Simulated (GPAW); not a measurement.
## SrC2 in GPAW: the effect of functional

The system is SrC2.

```
Sr C
1.0
    -2.05715    2.05715    3.38300
     2.05715   -2.05715    3.38300
     2.05715    2.05715   -3.38300
Sr C
1 2
Cartesian
  0.0000 0.0000 0.0000
  0.0000 0.0000 3.9784
  0.0000 0.0000 2.7876
```

Alike in all runs:

| Property | Result |
| --- | --- |
| Program | GPAW 26.7.0 |
| Task | band structure |
| Cutoff | 800 eV |
| Basis | pw |
| k mesh | 7 × 7 × 7 |
| Occupations | fermi-dirac, width 0.05 eV |
| Spin | no spin polarisation |

**Question.** One run gave: gap on the mesh 1.85 eV; pressure 2.7 GPa; largest force 6.10 eV/Å. Which functional did it use?
A. LDA
B. PBEsol
C. r2SCAN

**Answer.** A.

| functional | potentials or basis | gap on the mesh (eV) | pressure (GPa) | largest force (eV/Å) |
| --- | --- | --- | --- | --- |
| r2SCAN | GPAW PAW data sets (gpaw-data 1.2.1) | 2.34 | 6.0 | 6.04 |
| PBEsol | PAW data sets generated in the run's folder for this functional | 1.88 | 5.2 | 6.72 |
| LDA | the program's PAW data sets (release 1.2.1) made for this functional | 1.85 | 2.7 | 6.10 |

Caveats: forces of over 1 eV/Å show positions far from the minimum, so gaps and moduli don't describe the material at rest (some runs); the PAW data sets were made with another functional, which shifts forces and pressure a little (some runs).

A k mesh can miss the band edges.

Not every run made on this cell is shown here.

Wall-clock times with 3 atoms in the input: LDA band structure, 98 s on one thread of Arm Neoverse V2; PBEsol band structure, 1.7 min on one thread of Arm Neoverse V2; r2SCAN band structure, 5.9 min on one thread of Arm Neoverse V1. This isn't a like-for-like benchmark. The hosts were shared with other jobs.
